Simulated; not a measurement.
# GdMg3: frozen-core PAW against all-electron methods

```
Gd Mg
1.0
     0.00000    3.65500    3.65500
     3.65500    0.00000    3.65500
     3.65500    3.65500    0.00000
Gd Mg
1 3
Direct
  0.00000 0.00000 0.00000
  0.50000 0.50000 0.50000
  0.25000 0.25000 0.25000
  0.75000 0.75000 0.75000
```

Atoms are numbered in the order listed.

The cell is COD entry 1523327, as deposited and not checked against the literature; nothing was relaxed.

Where the f shell is localised, expect the real compound to differ from this run without U.

The magnetic state is the one reached from the start moments; no search over orders was made, so it needn't be the ground state.

No spin–orbit coupling, which matters for the heavy atoms here.

Methods: DFT, PBE, PAW with the program's default frozen-core files, scalar-relativistic; DFT, PBE, all-electron PAW with datasets made for the crystal, scalar-relativistic; DFT, PBE, all-electron LAPW, scalar-relativistic.

For PAW: a Γ-centred 8×8×8 k mesh, Fermi–Dirac smearing of 0.08 eV, cutoff 420 eV, spin-polarised from start moments Gd1 7 μB. The crystal-made all-electron datasets (AE datasets) take a cutoff of 260 eV at this cell. LAPW targets a basis error of 1 meV/atom. The runs share mesh, smearing and spin set-up. Plane-wave (PAW) pressures include the program's estimate of the Pulay term.

Stress and pressure are positive in compression.

Levels count from the Fermi level.

```csv
quantity,PAW,AE datasets,LAPW
pressure (GPa),0.87,0.85,0.85
moment of the cell (μB),7.131,7.128,7.128
highest filled spin-up level at X (eV),-0.041,-0.040,-0.040
lowest empty spin-up level at X (eV),1.503,1.507,1.507
highest filled spin-up level at W (eV),-2.241,-2.241,-2.241
lowest empty spin-up level at W (eV),0.716,0.717,0.717
highest filled spin-up level at Γ (eV),-0.800,-0.798,-0.798
lowest empty spin-up level at Γ (eV),0.704,0.707,0.707
```

PAW's pressure differs from the LAPW value by about 0.01 GPa or less.

Time and hardware: 3 timed runs behind this (inputs of 4 atoms) took 57 s to 1.7 min of wall time each, on one thread of Intel Xeon Platinum 8375C (Ice Lake). Launch command: `dft run input.yaml --threads 1 --pin off --max-ram 6144MiB --backend cpu --events-out ev --progress --plain --runs-dir out`. The hosts were shared, and the program was a development build.
